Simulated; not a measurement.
# CuO (Tenorite): the effect of functional

Crystal: CuO (Tenorite).

```
Cu O
1.0
     2.32613   -1.69981    0.00000
     2.32613    1.69981    0.00000
    -0.84432    0.00000    5.02392
Cu O
2 2
Direct
  0.50000 0.00000 0.50000
  0.00000 0.50000 0.00000
  0.41840 0.58160 0.75000
  0.58160 0.41840 0.25000
```

The cell isn't the ideal one: volume scaled by 0.98.

Alike in all runs:

```yaml
Program: an electronic-structure code
Task: single point
Potentials_or_basis: built-in PAW
k_mesh: 10 × 10 × 5
Occupations: fermi-dirac, width 0.05 eV
Spin: no spin polarisation
```

Question: One run gave: pressure 2.5 GPa; largest force 0.22 eV/Å. Which functional did it use?
A. LDA
B. r2SCAN
C. PBE

Answer: B.

```csv
functional,cutoff,pressure (GPa),largest force (eV/Å)
LDA,420 eV (not typed: the program's choice for these potentials),-6.2,0.41
r2SCAN,500 eV (not typed: the program's choice for these potentials),2.5,0.22
PBE,420 eV (not typed: the program's choice for these potentials),9.7,0.20
```

Caveats: the run has no spin polarisation; the PAW data sets come from PBE, with cores solved anew for the run's functional, which leaves a small shift of forces and pressure (some runs).

Wall times with 4 atoms in the input: PBE single point, 4.5 s; LDA single point, 4.8 s; r2SCAN single point, 10 s. They ran on 2 threads of Arm Neoverse V1. This isn't a like-for-like benchmark. The hosts were shared, and the program was a development build.
